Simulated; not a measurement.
ScC: a run of the program with trial settings.

```yaml
crystal:
  lattice:
    - [0.0, 2.342873, 2.342873]
    - [2.342873, 0.0, 2.342873]
    - [2.342873, 2.342873, 0.0]
  atoms:
    - { symbol: Sc, position: [0.0, 0.0, 0.0] }
    - { symbol: C, position: [0.5, 0.5, 0.5] }
basis:
  ecutwfc: "11 Ha"
kpoints:
  mp_grid: { grid: [8, 8, 8] }
hamiltonian:
  xc: pbe
scf:
  occupations: { method: fermi_dirac, width: 0.039 }
  mixing: { beta: 0.2 }
  initial_density: { chi_scale: 0, normalization: atom }
  max_iter: 90
output:
  forces: true
  stress: true
  eigenvalues: true
relax:
  adjacent_minimum: "off"
  f_tol: 0.007
  max_steps: 30
```

Command:

```bash
dft run input.yaml --threads 1 --pin off --max-ram 1331MiB --backend cpu --events-out ev --progress --plain --runs-dir out
```

Output, shortened (HF is the Harris–Foulkes energy, dr2 the density residual in eV):

```text
Warning: basis.ecutwfc = 299.3252 eV is below the records' recommended 420 eV, and the density's cutoff is lower with it unless basis.ecutrho_ratio is high enough to keep the records' density cutoff: compare with a run at a higher cutoff
Warning: output.stress: scf.convergence.dr2_threshold = 1e-7 eV (the SCF's general default) is looser than the 2e-10 eV advised for a printed stress (1e-10 eV for each atom of the cell: 2). What an SCF threshold leaves in a stress goes as its square root …
The last accepted step is kept in <dir> (removed where the run ends without a failure and the disk answers)
Pseudopotential: Sc, paw, valence charge 11, recommended cutoff 420 eV (normal)
Pseudopotential: C, paw, valence charge 4, recommended cutoff 420 eV (normal)
Crystal: 2 atoms, lattice volume = 25.720 Å³
Basis set: ecut = 299.3252 eV, 307 PW (Γ), exchange–correlation on 40×40×40 points (8 copies of the dense FFT grid, shifted against one another)
Bands: 12, of which v1, the nominal top of the filled ones, is band 8 counted from 1 (7 counted from 0)
Symmetry: 48 space group operations
Space group: Fm-3m (ITA 225), of the structure as read, at distance tolerance 3.0e-5 Å
k-points: 29 of 512
Initial density: superposition of atomic densities
SCF iter   1: HF=-2387.905809 eV  Δρ=1.02e-1  dr2=4.11e0
SCF iter   2: HF=-2387.374240 eV  Δρ=7.12e-2  dr2=2.06e0
SCF iter   3: HF=-2386.892575 eV  Δρ=1.66e-2  dr2=3.71e-2
SCF iter   4: HF=-2386.898976 eV  Δρ=7.12e-3  dr2=1.82e-2
SCF iter   5: HF=-2386.895091 eV  Δρ=2.15e-3  dr2=1.63e-3
SCF iter   6: HF=-2386.894772 eV  Δρ=1.59e-4  dr2=8.88e-6
SCF iter   7: HF=-2386.894771 eV  Δρ=7.32e-6  dr2=1.14e-8
SCF iter   8: F=-2386.894771 eV  HF=-2386.894771 eV  Δρ=6.13e-7  dr2=1.20e-10
SCF 1 converged in 8 iterations: F = -2386.894771 eV  dr2 = 1.20e-10
relax step   1: F+E_penalty+E_count = -2386.89477130 eV  Δ(F+E_penalty+E_count) = +0.000e0 eV  max|allowed force component| = 1.920e-29 eV/Å  Δτ_max = 0.0000 Å  (8 SCF iters, accepted)
SCF converged after 8 iterations
Free energy (F): -2386.894771 eV
E sigma→0 (E₀):  -2386.888307 eV
Entropy (-TS):   -0.012929 eV (-6.465 meV/atom)
Fermi energy:    10.282438 eV
--- Forces (eV/Å), atoms counted from 1 ---
  atom   1  Sc    -0.00000000     0.00000000     0.00000000
  atom   2  C      0.00000000     0.00000000    -0.00000000
--- Stress (GPa, compression-positive) ---
        0.249647       0.000000      -0.000000
        0.000000       0.249647       0.000000
       -0.000000       0.000000       0.249647
  P = ⅓ Tr σ = 0.2496 GPa (2.496 kbar)
```

The inputs are trials, many of them unsound on purpose. Their numbers show the effect of the settings and aren't properties of the material.

Wall-clock times with 2 atoms in the input: PBE single point, 1.8 s; PBE relaxation, 2.2 s. They ran on one thread (processor not recorded). Each time covers all that its run computed. The program was a development build.
